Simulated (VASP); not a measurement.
The system is GaSe.

```xyz
4
Lattice="1.8871 1.0895 8.7047 -1.8871 1.0895 8.7047 0.0000 -2.1790 8.7047" Properties=species:S:1:pos:R:3 pbc="T T T"
Se    0.0000    0.0000   15.0411
Se    0.0000    0.0000   19.7859
Ga    0.0000    0.0000   24.9008
Ga    0.0000    0.0000    1.2225
```

Measurements of this composition are mostly on another form, of space group No. 187.

Base run:

```yaml
Program: VASP 6.6.1
Functional: LDA
Potentials_or_basis: VASP PAW LDA potentials, release 64 (Se, Ga_d)
Cutoff: 520 eV
k_mesh: 8 × 8 × 8
Occupations: gaussian, width 0.02 eV
Spin: no spin polarisation
```

Its results: band gap on the k mesh 1.12 eV, direct.

**Question.** The run is repeated on the same cell with these changes: functional from LDA to TB-mBJ; potentials or basis from VASP PAW LDA potentials, release 64 (Se, Ga_d) to VASP PAW PBE potentials, release 64 (Se, Ga_d). What comes out?

**Answer.** Band gap on the k mesh 2.44 eV, direct.

Wall times with 4 atoms in the input: LDA band structure, 14 min; TB-mBJ band structure, 44 min. They ran on one MPI rank of Intel Xeon 6975P-C (Granite Rapids). Launch command: `mpirun -np 1 vasp_std > vasp.out`. This isn't a like-for-like benchmark. The hosts were shared with other jobs, which can slow a run.
